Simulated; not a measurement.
# Which way does InAs + GaP ⇌ InP + GaAs run?

Plane-wave DFT with scalar-relativistic PAW potentials, cutoff 420 eV, Γ-centred meshes chosen by cell and gap, Gaussian smearing with energies taken to zero width. Every cell was relaxed (cell and atoms) in a run of its own, within the symmetry of its start. Functional: LDA.

Total energies hold large constants for each element; a whole number of eV per atom of each element is taken off below, which cancels in a balanced reaction.

```csv
compound,lowest structure computed,structures tried,V (Å³/atom),gap on mesh (eV),"E (eV per formula unit, common shift removed)"
InAs,F-43m,2,27.36,0.00,-0.2459
GaP,F-43m,2,19.59,1.43,-0.7655
InP,F-43m,3,24.74,0.57,-0.5527
GaAs,F-43m,2,21.99,0.49,-0.2976
```

Q: Work out the reaction energy at 0 K.

A: ΔE = E(InP) + E(GaAs) − E(InAs) − E(GaP) = 0.161 eV, or 16 kJ per mole of reaction (40 meV/atom). The left side is lower: In takes As and Ga takes P. All four are computed as solids; where they are solids at ordinary conditions entropy changes little. A lower structure that wasn't tried would shift the value, and mixed crystals may lie lower than either side.

Run times: 4 timed runs behind this (LDA cell relaxation; inputs of 2 atoms) took 4 to 48 s of wall time each, on 1 to 4 threads of Intel Xeon Platinum 8375C (Ice Lake) or Intel Xeon at 2.7 GHz. The hosts were shared, so the times are rough. The program was a development build.
